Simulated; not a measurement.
# KLaGeSe4: a single-point run

Aim: the field gradients at the nuclei of KLaGeSe4, from a sound single-point run.

Program: an electronic-structure code. Level of theory: DFT, PBE, plane-wave PAW, default files, scalar-relativistic, frozen cores. These are calculated values, not measurements.

**1. Starting point**

It takes space group P2_1 (No. 4, monoclinic). Conventional cell: a = 7.000 Å, b = 7.126 Å, c = 9.201 Å, α = 90.00°, β = 107.64°, γ = 90.00°. K (site symmetry 1) has 8 Se at 3.45 to 3.92 Å as nearest neighbours. Around La (site symmetry 1) lie 7 Se at 3.05 to 3.21 Å. Ge (site symmetry 1) is surrounded by 4 Se at 2.35 to 2.39 Å. Around Se (site symmetry 1) lie 1 Ge at 2.39 Å and 2 La at 3.08 to 3.21 Å and 1 K at 3.45 Å. Se (site symmetry 1) is surrounded by 1 Ge at 2.39 Å and 2 La at 3.10 to 3.12 Å. Around Se (site symmetry 1) lie 1 Ge at 2.39 Å and 2 La at 3.14 to 3.15 Å. Se (site symmetry 1) has 1 Ge at 2.35 Å and 1 La at 3.05 Å as nearest neighbours.

Coordinates:

```
CELL_PARAMETERS angstrom
6.99967 0.00000 0.00000
0.00000 7.12578 0.00000
-2.78753 0.00000 8.76873
ATOMIC_POSITIONS crystal
K 0.74196 0.49166 0.93663
K 0.25804 0.99166 0.06337
La 0.76690 0.50294 0.44587
La 0.23310 0.00294 0.55413
Ge 0.21741 0.47093 0.31717
Ge 0.78259 0.97093 0.68283
Se 0.58168 0.91773 0.42543
Se 0.41832 0.41773 0.57457
Se 0.01258 0.74484 0.28360
Se 0.98742 0.24484 0.71640
Se 0.02893 0.72786 0.73052
Se 0.97107 0.22786 0.26948
Se 0.41794 0.46743 0.15319
Se 0.58206 0.96743 0.84681
```

**2. The run**

Contents of input.yaml:

```yaml
crystal:
  lattice:
    - [6.999672, 0.0, 0.0]
    - [0.0, 7.125784, 0.0]
    - [-2.787531, 0.0, 8.768728]
  atoms:
    - { symbol: K, position: [0.741961, 0.491658, 0.936626] }
    - { symbol: K, position: [0.258039, 0.991658, 0.063374] }
    - { symbol: La, position: [0.766896, 0.502935, 0.445866] }
    - { symbol: La, position: [0.233104, 0.002935, 0.554134] }
    - { symbol: Ge, position: [0.21741, 0.47093, 0.317169] }
    - { symbol: Ge, position: [0.78259, 0.97093, 0.682831] }
    - { symbol: Se, position: [0.581678, 0.917733, 0.425426] }
    - { symbol: Se, position: [0.418322, 0.417733, 0.574574] }
    - { symbol: Se, position: [0.012581, 0.744838, 0.283605] }
    - { symbol: Se, position: [0.987419, 0.244838, 0.716395] }
    - { symbol: Se, position: [0.028926, 0.727859, 0.730522] }
    - { symbol: Se, position: [0.971074, 0.227859, 0.269478] }
    - { symbol: Se, position: [0.417937, 0.467426, 0.153187] }
    - { symbol: Se, position: [0.582063, 0.967426, 0.846813] }
kpoints:
  mp_grid: { grid: [4, 4, 3] }
scf:
  occupations: { method: gaussian, width: 5.0 }
  max_iter: 80
hamiltonian:
  xc: pbe
  pseudopotentials: { kind: paw, frozen_core: stored }
output:
  forces: true
  stress: true
  populations: true
  efg: { quadrupole_moments_barn: { K: 0.0603, La: 0.206, Ge: -0.196 } }
```

Run with:

```bash
> dft run input.yaml --threads 1 --pin off --max-ram 3072MiB --backend cpu --events-out ev --progress --plain --runs-dir out
```

**Question.** How will this run end, and is anything wrong with its input?

This run ends as converged, with warnings (gradients without spin orbit). It gives a largest force of 2.7 eV/Å, which is large; a structure far from rest gives such values too, whatever the setting.

Look at the input: scf.occupations.method is gaussian; scf.occupations.width is 5.0. Occupations are smeared over electronvolts, wider than many features of the bands.

Run again and compare: set scf.occupations.method to fermi_dirac and scf.occupations.width to 0.02.

Cost: of two timed runs behind this (inputs of 14 atoms), the shorter took 46 s of wall time and the longer 2 min, on one thread of AMD EPYC 9R45 (Zen 5). The hosts were shared, and the program was a development build.
